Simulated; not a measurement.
**Phonon-limited resistivity of SnAs — the program, plane waves and PAW**

Space group Fm-3m (No. 225), 2 atoms in the cell of the first input below: a = 4.104 Å, b = 4.104 Å, c = 4.104 Å, α = 60.00°, β = 60.00°, γ = 60.00°.

The structure is a measured one, not always of the ambient phase, relaxed without spin–orbit coupling to zero pressure (pressure 0.0 GPa with this functional, without spin–orbit coupling). Functional: PBE.

Input:

```yaml
crystal:
  lattice:
    - [0.0, 2.9022801836, 2.9022801836]
    - [2.9022801836, 0.0, 2.9022801836]
    - [2.9022801836, 2.9022801836, 0.0]
  atoms:
    - { symbol: Sn, position: [0.0, 0.0, 0.0] }
    - { symbol: As, position: [0.5, 0.5, 0.5] }
basis:
  ecutwfc: 420
  ecutrho_ratio: 4
kpoints:
  mp_grid: { grid: [10, 10, 10] }
hamiltonian:
  xc: pbe
scf:
  occupations: { method: methfessel_paxton, width: 0.2 }
output: {}
phonons:
  supercell: [2, 2, 2]
  qpath:
    path:
      - [[0.0, 0.0, 0.0], [0.5, 0.0, 0.5], [0.625, 0.25, 0.625]]
      - [[0.375, 0.375, 0.75], [0.0, 0.0, 0.0], [0.5, 0.5, 0.5], [0.5, 0.25, 0.75], [0.5, 0.0, 0.5]]
    npoints: 6
  electrical_resistivity: { mesh: [20, 20, 20], temperatures: [50, 100, 200, 300, 500] }
  superconductivity: { mesh: [20, 20, 20], eliashberg_equations: false }
```

```bash
dft run input.yaml --threads 8 --pin off --max-ram 15360MiB --backend cpu --events-out ev --progress --plain --runs-dir out
```

Time: 2.1 min on 8 threads of Intel(R) Xeon(R) Processor @ 2.50GHz (Skylake/Cascade Lake), with other jobs on the host, peak memory 2.8 GiB.

λ_tr,xx from the finest mesh down: 0.624, 0.645, 1.053. The next coarser mesh moves the resistivity at 300 K by 13 % along the axis that moves most.

The run gives λ_tr,xx = 0.624 and a Drude plasma energy ħω_p,xx = 8.38 eV.

Estimate the resistivity along x at 300 K from the high-temperature formula.

ħ/τ = 2π λ_tr k_B T = 0.1014 eV and ρ = 1/(ε0 ω_p² τ) = 10.74 μΩ cm. The Boltzmann solution gives 10.35 μΩ cm, so the estimate is 4 % high, which is less than the mesh moves the solution along x.

| T (K) | ρ_xx (μΩ cm) | ρ_zz (μΩ cm) | formula, xx | R_H, field along x, y or z (10⁻¹¹ m³/C) |
| --- | --- | --- | --- | --- |
| 50 | 0.68 | 0.68 | 1.79 | -22.4 |
| 100 | 2.79 | 2.79 | 3.58 | -20.3 |
| 200 | 6.69 | 6.69 | 7.16 | -19.8 |
| 300 | 10.35 | 10.35 | 10.74 | -19.8 |
| 500 | 17.54 | 17.54 | 17.89 | -19.8 |

At 300 K the next coarser mesh moves R_H by up to 2 %.

At 50 K the solution is 0.38 times the linear formula, and at 500 K 0.98 times. The formula is meant for temperatures above the phonon energies and for bands that vary little within k_B T.

Caveats: melting below the highest temperature wasn't checked; no spin-orbit coupling, which matters for these elements; not converged in the fine mesh; small supercell, couplings not converged in it.

The resistivity follows the usual course of a phonon-limited metal. It falls faster than linearly on cooling, as phonons freeze out and those that remain scatter mostly through small angles, and it becomes nearly linear once the modes are classically populated. The linear formula therefore lies above the Boltzmann solution in every row, with a relative gap that narrows steadily on heating. Equal ρ_xx and ρ_zz follow from cubic symmetry.

Metallic conduction is expected from the odd valence-electron count: SnAs has one electron fewer than SnTe, which leaves the bands of mixed Sn s and anion p character partly filled. The negative Hall coefficient shows that electron-like curvature dominates the transport average, but it isn't a direct carrier count on a non-spherical Fermi surface. Its larger magnitude at 50 K probably reflects scattering that varies more over that surface when only low-energy phonons are active. The close match at high temperature supports the linear approximation, not the coupling strength, which enters both results.
